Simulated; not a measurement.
Polymorphs of Ti

Method: DFT r2SCAN, scalar-relativistic, plane waves, PAW. Settings: cutoff 500 eV, Γ-centred meshes no coarser than 0.19 Å⁻¹ for metals and 0.3 Å⁻¹ for insulators (2π included), Gaussian smearing.

These are static lattice energies at zero pressure. The comparison covers the computed candidates alone. For metals, differences of a few meV/atom aren't resolved. No run is spin-polarised.

```tsv
#	started from	space group	atoms	V (Å³/atom)	ΔE (meV/atom)	gap on mesh (eV)
1	database cell	P6/mmm (No. 191)	3	17.0	0	0.00
2	database cell	P6_3/mmc (No. 194)	2	17.3	17	0.00
3	samarium (9R) type	R-3m (No. 166)	3	17.4	45	0.00
4	dhcp type	P6_3/mmc (No. 194)	4	17.4	63	0.00
5	database cell	Fm-3m (No. 225)	1	17.4	88	0.00
6	database cell	Im-3m (No. 229)	1	17.2	153	0.00
7	black phosphorus type, changed	Fmmm (No. 69)	2	17.4	187	0.00
8	beta-tungsten (A15) type	Pm-3n (No. 223)	8	17.4	245	0.00
9	alpha-gallium type, changed	I4/mmm (No. 139)	2	18.5	260	0.00
10	simple hexagonal type	P6/mmm (No. 191)	1	17.4	422	0.00
11	beta-tin type	I4_1/amd (No. 141)	2	17.2	474	0.00
12	simple cubic type	Pm-3m (No. 221)	1	18.1	932	0.00
13	alpha-boron type, changed	R-3m (No. 166)	12	20.2	979	0.00
14	graphite type, changed	P6_3/mmc (No. 194)	4	19.3	1059	0.00
15	lonsdaleite type, changed	P6/mmm (No. 191)	2	23.8	1530	0.00
16	diamond type	Fd-3m (No. 227)	2	21.4	2599	0.00
```

The lowest structure: Space group P6/mmm (No. 191), hexagonal, a = 4.568 Å, c = 2.824 Å. Around Ti on Wyckoff site a (1 atom of the primitive cell) lie 14 Ti at 2.82–2.99 Å; around Ti on Wyckoff site d (2 atoms of the primitive cell) lie 3 Ti at 2.64 Å, 2 Ti at 2.82 Å and 6 Ti at 2.99 Å.

```cif
data_structure
_symmetry_space_group_name_H-M 'P6/mmm'
_symmetry_Int_Tables_number 191
_cell_length_a 4.5677
_cell_length_b 4.5677
_cell_length_c 2.8244
_cell_angle_alpha 90.000
_cell_angle_beta 90.000
_cell_angle_gamma 120.000
_cell_volume 51.03
loop_
_atom_site_label
_atom_site_type_symbol
_atom_site_symmetry_multiplicity
_atom_site_Wyckoff_symbol
_atom_site_fract_x
_atom_site_fract_y
_atom_site_fract_z
_atom_site_occupancy
Ti1 Ti 1 a 0.00000 0.00000 0.00000 1
Ti2 Ti 2 d 0.33333 0.66667 0.50000 1
```

The second: Space group P6_3/mmc (No. 194), hexagonal, a = 2.935 Å, c = 4.640 Å. Around Ti lie 12 Ti at 2.87–2.93 Å.

Time and hardware: 30 of the runs behind this (r2SCAN cell relaxation) needed 7 s to 7.3 min of wall time each (median 63 s), on 1 to 8 threads of various Arm Neoverse and Intel Xeon processors (where recorded). Some hosts were shared, and the program was a development build.
